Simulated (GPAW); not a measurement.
The system is AlN.

```
CELL_PARAMETERS angstrom
3.11300 0.00000 0.00000
-1.55650 2.69594 0.00000
0.00000 0.00000 4.98100
ATOMIC_POSITIONS crystal
Al 0.66667 0.33333 0.50000
Al 0.33333 0.66667 0.00000
N 0.66667 0.33333 0.88000
N 0.33333 0.66667 0.38000
```

```yaml
Program: GPAW 26.7.0
Task: relaxation of cell and atoms
Functional: revPBE
Potentials_or_basis: the program's PAW data sets (release 1.2.1) made for this functional
Cutoff: 800 eV
Basis: pw
k_mesh: 7 × 7 × 4
Occupations: fermi-dirac, width 0.05 eV
Spin: no spin polarisation
```

At the start: pressure 7.5 GPa; volume 10.45 Å³/atom.

Where does the relaxation end?

Over 6 steps the energy falls by 10.6 meV/atom and the volume is 10.84 Å³/atom (+3.7 %); space group P6_3mc (No. 186, to 0.05 Å).

Step by step:
```tsv
step	energy change (eV)	largest force (eV/Å)	pressure (GPa)	volume (Å³)
1	0.0000	0.1404	7.46	41.80
2	-0.0111	0.0777	6.31	42.02
3	-0.0397	0.1088	1.03	43.12
4	-0.0413	0.0860	0.36	43.27
5	-0.0423	0.0268	-0.10	43.38
6	-0.0424	0.0052	-0.05	43.37
```

Final structure:
```
Al N
1.0
     3.15044    0.00000    0.00000
    -1.57522    2.72836    0.00000
     0.00000    0.00000    5.04526
Al N
2 2
Cartesian
  1.5752 0.9095 2.5182
  0.0000 1.8189 -0.0044
  1.5752 0.9095 4.4443
  0.0000 1.8189 1.9217
```

Caveat: the real-space grid changes only in steps as the cell moves.

The revPBE cell relaxation behind this (4 atoms in its input) took 2.8 min of wall time on one thread of Intel Xeon Platinum 8259CL (Skylake/Cascade Lake). The host was shared, so the time is rough.
